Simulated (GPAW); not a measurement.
CaNi2: single point with PBE

Crystal: CaNi2.

```
Ni Ca
1.0
     0.00000    3.56266    3.56266
     3.56266    0.00000    3.56266
     3.56266    3.56266    0.00000
Ni Ca
4 2
Direct
  0.62500 0.62500 0.62500
  0.62500 0.62500 0.12500
  0.62500 0.12500 0.62500
  0.12500 0.62500 0.62500
  0.25000 0.25000 0.25000
  0.00000 0.00000 0.00000
```

The cell is a database's computed one.

| Property | Result |
| --- | --- |
| Program | GPAW 26.7.0 |
| Task | single point |
| Functional | PBE |
| Potentials or basis | GPAW PAW data sets (gpaw-data 1.2.1) |
| Cutoff | 600 eV |
| Basis | pw |
| k mesh | 10 × 10 × 10 |
| Occupations | fermi-dirac, width 0.05 eV |
| Spin | collinear spin, ferromagnetic start |
| Starting moments | [1.0, 1.0, 1.0, 1.0, 0.0, 0.0] μB |

The pressure is 3.6 GPa. The band gap on the k mesh is none (metal or under the smearing width) and the net moment is 0.00 μB per cell.

Levels at points of the mesh, in eV from the Fermi level:
Spin up:
```tsv
k point	band 38	band 39	band 40	band 41	band 42	band 43	band 44	band 45	band 46	band 47
(0.00, 0.00, 0.00)	-0.72	0.15	0.15	0.15	0.47	0.47	0.55	0.55	0.55	0.75
(0.50, 0.50, 0.00)	-1.40	-0.73	-0.73	-0.70	-0.70	0.67	0.67	1.59	1.59	3.24
(0.50, 0.50, 0.50)	-0.80	-0.80	-0.64	-0.64	0.15	1.08	1.70	1.70	1.75	1.75
```
Spin down:
```tsv
k point	band 40	band 41	band 42	band 43	band 44	band 45
(0.00, 0.00, 0.00)	0.15	0.15	0.47	0.47	0.55	0.55
(0.50, 0.50, 0.00)	-0.73	-0.70	-0.70	0.67	0.67	1.59
(0.50, 0.50, 0.50)	-0.64	-0.64	0.15	1.08	1.70	1.70
```

Run time: 14 min on 1 thread of Arm Neoverse V1 (shared host), peak memory 0.55 GiB.

Caveat: the stock nickel data set gives pressures a few GPa off other programs.
